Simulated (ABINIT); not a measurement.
# CoPd: relaxation of cell and atoms with LDA

The system is CoPd.

```
Pd Co
1.0
     1.34593    0.77707    4.29392
    -1.34593    0.77707    4.29392
     0.00000   -1.55415    4.29392
Pd Co
1 1
Cartesian
  0.0000 0.0000 6.4409
  0.0000 0.0000 0.0000
```

The cell comes from a database or a generator and needn't be the stable form of this composition.

| Property | Result |
| --- | --- |
| Program | ABINIT 10.8.3 (patched build) |
| Task | relaxation of cell and atoms |
| Functional | LDA |
| Potentials or basis | JTH PAW LDA v2.0 |
| Cutoff | 707 eV |
| k mesh | 7 × 7 × 7 |
| Occupations | fermi-dirac, width 0.05 eV |
| Spin | collinear spin, ferromagnetic start |
| Starting moments | [0.0, 2.0] μB |
| Cell freedom (optcell) | 2 |
| Cutoff smearing ecutsm (Ha) | 0.5 |
| Optimiser (ionmov) | 2 |
| Force stop (Ha/bohr) | 0.0001 |
| Fine-grid cutoff | 1306.15 eV |

```json
{
 "Relaxed volume": "12.33 Å³/atom",
 "Relaxed cell": "a = 4.451 Å, b = 4.451 Å, c = 4.451 Å, α = 34.06°, β = 34.06°, γ = 34.06°",
 "Space group after relaxing (to 0.05 Å)": "R-3m (No. 166)",
 "Energy gained by relaxing": "66.2 meV/atom",
 "Ionic steps": "6",
 "Pressure after relaxing": "0.0 GPa",
 "Band gap on the k mesh": "none (metal or under the smearing width)",
 "Net moment": "1.95 μB per cell",
 "Site moments": "Pd +0.24; Co +1.77 μB"
}
```

The path:
| step | energy change (eV) | largest force (eV/Å) | pressure (GPa) | volume (Å³) |
| --- | --- | --- | --- | --- |
| 1 | 0.0000 | 0.0000 | -16.77 | 26.95 |
| 2 | -0.1078 | 0.0000 | -8.01 | 25.59 |
| 3 | -0.1314 | 0.0000 | 1.66 | 24.49 |
| 4 | -0.1323 | 0.0000 | -0.08 | 24.67 |
| 5 | -0.1323 | 0.0000 | -0.01 | 24.66 |
| 6 | -0.1324 | 0.0000 | 0.02 | 24.66 |

Final structure:
```
Pd Co
1.0
     1.30355    0.75260    4.18903
    -1.30355    0.75260    4.18903
     0.00000   -1.50521    4.18903
Pd Co
1 1
Direct
  0.50000 0.50000 0.50000
  0.00000 0.00000 0.00000
```

Levels at points of the mesh, in eV from the Fermi level:
Spin up:
| k point | band 17 | band 18 | band 19 | band 20 | band 21 | band 22 |
| --- | --- | --- | --- | --- | --- | --- |
| (0.00, 0.00, 0.00) | -1.67 | -0.66 | -0.66 | 0.12 | 6.88 | 17.19 |
Spin down:
```csv
k point,band 14,band 15,band 16,band 17,band 18,band 19,band 20,band 21
"(0.00, 0.00, 0.00)",-2.10,-1.68,-0.33,-0.33,0.21,0.71,0.71,7.43
```

Wall time 7.6 min on 4 MPI ranks on Intel(R) Xeon(R) 6975P-C (Granite Rapids), with other jobs on the host, peak memory 0.96 GiB a rank.

Caveat: the k mesh is coarse (spacing up to 0.39 Å⁻¹), so the values aren't converged; the atomic spheres overlap.
